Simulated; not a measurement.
This script for a calculation of the elastic constants of YCI, space group C2/m with the Python package of the program (0.2.0) holds a mistake.

Script `yci.py`:
```python
# -*- coding: utf-8 -*-
import warnings

import dft as az
import numpy as np


def main():
    warnings.simplefilter("ignore", az.DeckWarning)

    lattice = az.Lattice.of(
        (3.587, -1.933, 0.0),
        (3.587, 1.933, 0.0),
        (-0.54129245, 0.0, 10.3979203),
    )
    sites = [
        ("Y", (0.147, 0.147, 0.136)),
        ("Y", (0.853, 0.853, 0.864)),
        ("C", (0.42366, 0.42366, 0.0306)),
        ("C", (0.57634, 0.57634, 0.9694)),
        ("I", (0.1707, 0.1707, 0.6676)),
        ("I", (0.8293, 0.8293, 0.3324)),
    ]
    crystal = az.Crystal(lattice=lattice)
    for symbol, position in sites:
        crystal = crystal.atom(symbol, position)

    model = (
        crystal.calculation()
        .functional(az.Functional.LDA)
        .occupations(az.OccupationsMethod.FIXED)
        .kpoints(8, 8, 4)
    )
    done = model.elastic(az.ElasticMode.CLAMPED_ION).run(threads=1, pin="off")
    elastic = done.elastic

    C = np.asarray(elastic.c_gpa)
    for i in range(6):
        for j in range(i, 6):
            if abs(C[i, j]) > 0.05:
                print(f"C{i + 1}{j + 1} = {C[i, j]:.1f} GPa")
    print("smallest eigenvalue of C:", round(elastic.stability.min_eigenvalue_gpa, 1), "GPa; tensor positive definite:", elastic.stability.min_eigenvalue_gpa > 0)
    if elastic.stability.min_eigenvalue_gpa > 0:
        m = elastic.moduli
        anisotropy = 5 * m.g_voigt_gpa / m.g_reuss_gpa + m.k_voigt_gpa / m.k_reuss_gpa - 6
        print(f"Voigt K {m.k_voigt_gpa:.1f} G {m.g_voigt_gpa:.1f}; Reuss K {m.k_reuss_gpa:.1f} G {m.g_reuss_gpa:.1f}; universal anisotropy index {anisotropy:.3f}")
        S = np.linalg.inv(elastic.c_gpa)
        print("Young modulus along x, y, z (GPa):", np.round(1 / np.diag(S)[:3], 1))
        print("linear compressibility along x, y, z (1/TPa):", np.round(1000 * S[:3, :3].sum(axis=1), 2))


if __name__ == "__main__":
    main()
```

```console
$ python yci.py
RunWarning: iter 1: σ=0 fill of 32 bands saw a band overlap (occupied 9.8861 eV > unoccupied 9.0051 eV) — on an unconverged iterate often a transient of an unconverged empty band; one that stands at the close is told there (band_overlap_at_count); if the run fails to converge, the spectrum is likely genuinely metallic at σ=0 — use a smearing of finite width or the tetrahedron method (which not every kind of run takes: see the entry of scf.occupations.method in the input reference), with at [...]
RunWarning: the bands overlap at the fill by count (32 filled at each k-point of a channel): the highest filled level, 9.889169 eV at k-index 72, stands 0.9325 eV over the lowest empty one, 8.956699 eV at k-index 44, so that a fill of the lowest levels lies lower and no gap is reported. A metal, or a carrier in a host's bands, wants a smearing of finite width or the tetrahedron method (`scf.occupations.method`). A defect's level that its images broaden is meant whole, and this fill is then the [...]
C11 = 190.8 GPa
C12 = 25.2 GPa
C13 = 68.5 GPa
C15 = -69.8 GPa
C22 = 111.7 GPa
C23 = 32.8 GPa
C25 = 11.8 GPa
C33 = 107.5 GPa
C35 = -9.3 GPa
C44 = 40.3 GPa
C46 = 11.0 GPa
C55 = 72.5 GPa
C66 = 12.0 GPa
smallest eigenvalue of C: 8.2 GPa; tensor positive definite: True
Voigt K 73.3 G 44.0; Reuss K 64.9 G 21.9; universal anisotropy index 5.169
Young modulus along x, y, z (GPa): [87.7 96.  75.6]
linear compressibility along x, y, z (1/TPa): [3.92 6.15 5.33]
```
(Warnings from the package without file and line, shortened, repeats left out.)

The script ran to its end, but the result can't be trusted. Why?

The fault: fixed occupations, though the bands overlap at this level of theory. Mended:

```diff
--- before
+++ after
@@ -30,3 +30,3 @@
         .functional(az.Functional.LDA)
-        .occupations(az.OccupationsMethod.FIXED)
+        .occupations("fermi_dirac", width=0.05)
         .kpoints(8, 8, 4)
```

The mended script runs so:

Output of `python yci.py`:
```text
C11 = 190.1 GPa
C12 = 27.3 GPa
C13 = 68.3 GPa
C15 = -71.4 GPa
C22 = 103.0 GPa
C23 = 36.5 GPa
C25 = 15.2 GPa
C33 = 103.9 GPa
C35 = -11.2 GPa
C44 = 41.5 GPa
C46 = 12.0 GPa
C55 = 70.3 GPa
C66 = 19.4 GPa
smallest eigenvalue of C: 14.1 GPa; tensor positive definite: True
Voigt K 73.1 G 44.0; Reuss K 64.5 G 26.7; universal anisotropy index 3.372
Young modulus along x, y, z (GPa): [81.4 80.4 71. ]
linear compressibility along x, y, z (1/TPa): [3.88 6.34 5.27]
```

Notes:
- A positive definite tensor excludes instabilities under uniform strain alone; phonons elsewhere in the zone can still be imaginary.
- The cell stands under -1.7 GPa at these settings.
- The cell stands under an uneven stress, so these stress-strain coefficients aren't symmetric, and eigenvalues smaller than that stress decide nothing.
- These are clamped-ion constants: where atoms have free coordinates under strain, the relaxed-ion ones can be far smaller or negative, so this tensor doesn't settle whether the crystal is stable.
- The starting cell is as deposited in a crystallographic database; the results hold for this polymorph, which needn't be the stable one.
- The constants belong to the cell that was strained; where it wasn't relaxed first it may be under stress.
- Hardware and time: 11 min on 1 thread of Arm Neoverse V2 (shared host), peak memory 0.95 GiB.
